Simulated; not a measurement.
## MnRh: all-electron results

```xyz
2
Lattice="2.7789 0.0000 0.0000 0.0000 2.7789 0.0000 0.0000 0.0000 3.5600" Properties=species:S:1:pos:R:3 pbc="T T T"
Mn    0.0000    0.0000    0.0000
Rh    1.3895    1.3895    1.7800
```

Atoms are numbered in the order listed.

The geometry is COD entry 1538826, unchecked; take it as a test cell.

The magnetic state is the one reached from the start moments; no search over orders was made, so it needn't be the ground state.

All numbers are computed: DFT, PBE, all-electron LAPW, scalar-relativistic; DFT, PBE, PAW with the program's default frozen-core files, scalar-relativistic; DFT, PBE, all-electron PAW with datasets made for the crystal, scalar-relativistic.

For LAPW: a Γ-centred 13×13×10 k mesh, Fermi–Dirac smearing of 0.03 eV, basis error target 0.5 meV/atom, spin-polarised from start moments Mn1 4 μB. PAW takes a cutoff of 420 eV at this cell. The crystal-made all-electron datasets (AE datasets) take a cutoff of 280 eV at this cell. The runs share mesh, smearing and spin set-up. Values come from LAPW unless marked.

```
Contact hyperfine fields (crystal-made datasets)                                                                       : Mn1 -21.4, Rh2 -43.9 T, core polarisation included, positive along the moment of the spin-up electrons
Band gap                                                                                                               : none: bands cross the Fermi level, a metal
Moments in the spheres                                                                                                 : Mn1 3.29, Rh2 0.07 μB
Moment of the cell                                                                                                     : 3.39 μB
Stress xx, yy, zz (compression positive)                                                                               : 2.90, 2.90, -4.69 GPa
Löwdin charges (with 0.28 e of the cell spilling out of the atomic basis, so their sizes and signs hang on that basis) : Mn1 0.52, Rh2 -0.24 e
Volume per atom                                                                                                        : 13.75 Å³
```

(1) Give the computed value. Pressure at this cell.

(2) Give the computed value. Density of states at the Fermi level (0.2 eV bin).

(3) Give the computed value. Bader charges (from the PAW run).

Answers

(1) 0.37 GPa.

(2) 2.53 states/eV per cell.

(3) Mn1 +0.66, Rh2 -0.66 e.

Time and hardware: 3 timed runs behind this (inputs of 2 atoms) took 23 s to 1.9 min of wall time each, on one thread of Intel Xeon Platinum 8559C (Emerald Rapids). Launch command: `dft run input.yaml --threads 1 --pin off --max-ram 3072MiB --backend cpu --events-out ev --progress --plain --runs-dir out`. The hosts were shared with other jobs. The program was a development build.
